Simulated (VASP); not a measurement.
# Eu2O3: single point with PBE

Crystal: Eu2O3.

```
Eu O
1.0
     3.78830    0.00000    0.00000
    -1.89415    3.28076    0.00000
     0.00000    0.00000    5.82084
Eu O
2 3
Direct
  0.33333 0.66667 0.24244
  0.66667 0.33333 0.75756
  0.33333 0.66667 0.65110
  0.66667 0.33333 0.34890
  0.00000 0.00000 0.00000
```

Measurements of this composition are mostly on another form, of space group No. 206.

```json
{
 "Program": "VASP 6.6.1",
 "Task": "single point",
 "Functional": "PBE",
 "Potentials or basis": "VASP PAW PBE potentials, release 64 (Eu, O)",
 "Cutoff": "520 eV",
 "k mesh": "8 × 8 × 5",
 "Occupations": "gaussian, width 0.014 eV",
 "Spin": "collinear spin, ferromagnetic start",
 "Starting moments": "[7.0, 7.0, 0.0, 0.0, 0.0] μB",
 "Further INCAR settings": "ALGO = Fast; EDIFF = 1e-06"
}
```

```yaml
Pressure: 2.0 GPa
Largest_force: 0.084 eV/Å
Band_gap_on_the_k_mesh: none (metal or under the smearing width)
Net_moment: 12.00 μB per cell
Site_moments: Eu +6.05; O -0.14, -0.19 μB
Valence_electrons_inside_the_program's_atomic_spheres: Eu 14.62; O 5.03, 4.93
```

Forces in eV/Å, atoms in the order of the input:
```
Eu   0.000  0.000  0.084
Eu   0.000  0.000 -0.084
O    0.000  0.000 -0.016
O    0.000  0.000  0.016
O    0.000  0.000  0.000
```

Stress tensor (GPa, compression positive):
```
1.66 0.00 0.00
0.00 1.66 0.00
0.00 0.00 2.74
```

Levels at points of the mesh, in eV from the Fermi level:
Spin up:
| k point | band 30 | band 31 | band 32 | band 33 | band 34 | band 35 |
| --- | --- | --- | --- | --- | --- | --- |
| (0.00, 0.00, 0.00) | -0.19 | 0.01 | 0.23 | 0.23 | 0.31 | 3.89 |
| (0.50, 0.00, 0.00) | -0.25 | -0.16 | -0.02 | 0.10 | 0.34 | 3.89 |
Spin down:
| k point | band 16 | band 17 | band 18 | band 19 | band 20 | band 21 | band 22 | band 23 | band 24 | band 25 |
| --- | --- | --- | --- | --- | --- | --- | --- | --- | --- | --- |
| (0.00, 0.00, 0.00) | -3.13 | -3.04 | -1.48 | -1.48 | -1.14 | 3.55 | 3.93 | 3.93 | 3.94 | 4.03 |
| (0.50, 0.00, 0.00) | -2.17 | -1.89 | -1.73 | -1.64 | -1.41 | 3.41 | 3.82 | 3.95 | 4.07 | 4.08 |

Run time: 12 min on 1 thread of Intel(R) Xeon(R) Platinum 8488C (Sapphire Rapids) (shared host), peak memory 0.35 GiB.

Caveat: spin-orbit coupling is left out, which moves the levels of the heavy elements; without U or exact exchange the f levels are misplaced, which can close gaps and shift moments and volumes. With open d or f shells a metallic result of PBE can be an artefact of self-interaction; +U or a hybrid may open a gap.
